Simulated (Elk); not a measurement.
A run of Elk 11.2.3 (patched build) is set up as follows.

File elk.in:

```
tasks
  0
  21

xctype
  20

rgkmax
  8.0

gmaxvr
  14.0

lmaxapw
  9

lmaxo
  8

nrmtscf
  1.5

nempty
  8

epspot
  1e-06

epsengy
  1e-05

maxscl
  120

stype
  3

swidth
  0.001837466

tforce
  .true.

plot1d
  10 80
  0.0 0.0 0.0
  0.5 0.0 0.5
  0.5 0.25 0.75
  0.375 0.375 0.75
  0.0 0.0 0.0
  0.5 0.5 0.5
  0.625 0.25 0.625
  0.5 0.25 0.75
  0.5 0.5 0.5
  0.375 0.375 0.75

sppath
  './'

avec
  0.00000000000 4.79045572593 4.79045572593
  4.79045572593 0.00000000000 4.79045572593
  4.79045572593 4.79045572593 0.00000000000

atoms
  2
  'Se.in'
  1
  0.7500000000 0.7500000000 0.7500000000   0.000 0.000 0.000
  'Be.in'
  1
  0.0000000000 0.0000000000 0.0000000000   0.000 0.000 0.000

ngridk
  9 9 9
```

The input Se.in:

```
 'Se'                                       : spsymb
 'selenium'                                 : spname
  -34.0000                                  : spzn
   143935.2749                              : spmass
  0.342997E-06    2.2100    37.1314    500    : rminsp, rmt, rmaxsp, nrmt
  12                                        : nstsp
   1   0   1   2.00000  T                   : nsp, lsp, ksp, occsp, spcore
   2   0   1   2.00000  T
   2   1   1   2.00000  T
   2   1   2   4.00000  T
   3   0   1   2.00000  T
   3   1   1   2.00000  T
   3   1   2   4.00000  T
   3   2   2   4.00000  F
   3   2   3   6.00000  F
   4   0   1   2.00000  F
   4   1   1   2.00000  F
   4   1   2   2.00000  F
   1                                        : apword
    0.1500   0  F                           : apwe0, apwdm, apwve
   0                                        : nlx
   5                                        : nlorb
   0   2                                    : lorbl, lorbord
    0.1500   0  F                           : lorbe0, lorbdm, lorbve
    0.1500   1  F
   1   2                                    : lorbl, lorbord
    0.1500   0  F                           : lorbe0, lorbdm, lorbve
    0.1500   1  F
   2   2                                    : lorbl, lorbord
    0.1500   0  F                           : lorbe0, lorbdm, lorbve
    0.1500   1  F
   2   2                                    : lorbl, lorbord
    0.1500   0  F                           : lorbe0, lorbdm, lorbve
   -1.9444   0  T
   0   2                                    : lorbl, lorbord
    0.1500   0  F                           : lorbe0, lorbdm, lorbve
   -0.6402   0  T
```

The input Be.in:

```
 'Be'                                       : spsymb
 'beryllium'                                : spname
  -4.00000                                  : spzn
   16428.20280                              : spmass
  0.100000E-05    1.6600    40.4673    300    : rminsp, rmt, rmaxsp, nrmt
   2                                        : nstsp
   1   0   1   2.00000  T                   : nsp, lsp, ksp, occsp, spcore
   2   0   1   2.00000  F
   1                                        : apword
    0.1500   0  F                           : apwe0, apwdm, apwve
   0                                        : nlx
   2                                        : nlorb
   0   2                                    : lorbl, lorbord
    0.1500   0  F                           : lorbe0, lorbdm, lorbve
    0.1500   1  F
   1   2                                    : lorbl, lorbord
    0.1500   0  F                           : lorbe0, lorbdm, lorbve
    0.1500   1  F
```

Potentials or basis: APW+lo.

The run is started by

```sh
$ OMP_NUM_THREADS=2 elk
```

Q: What does it give for the band gap along the path?

A: 2.54 eV, indirect (least direct gap 4.70 eV).

Q: Predict the band gap on the k mesh.

A: 2.62 eV, indirect (least direct gap 4.70 eV).

Levels at the corners of the path, in eV from the valence-band top:
```
point  band 6  band 7  band 8  band 9  band 10  band 11  band 12  band 13
    Γ  -14.09    0.00    0.00    0.00     4.70     5.01     5.01     5.01
    X  -12.14   -5.31   -2.81   -2.81     2.54     4.19    12.10    12.10
    W  -12.09   -4.59   -4.04   -3.50     6.20     7.29     7.40     8.29
    K  -12.15   -4.86   -4.26   -2.35     3.72     6.92     9.95    10.39
    Γ  -14.09    0.00    0.00    0.00     4.70     5.01     5.01     5.01
    L  -12.63   -5.99   -1.14   -1.14     4.50     5.99     5.99    10.16
    U  -12.15   -4.86   -4.26   -2.35     3.72     6.92     9.95    10.39
    W  -12.09   -4.59   -4.04   -3.50     6.20     7.29     7.40     8.29
    L  -12.63   -5.99   -1.14   -1.14     4.50     5.99     5.99    10.16
    K  -12.15   -4.86   -4.26   -2.35     3.72     6.92     9.95    10.39
```

Caveat: the mesh misses the band edges, which the band path finds closer together; some core charge leaks from the spheres. As with any semilocal functional, this PBE gap is likely too small.

Cost: the PBE band structure behind this (2 atoms in its input) took 31 s (wall time) on 2 threads of Arm Neoverse V1. The host was shared with other jobs.
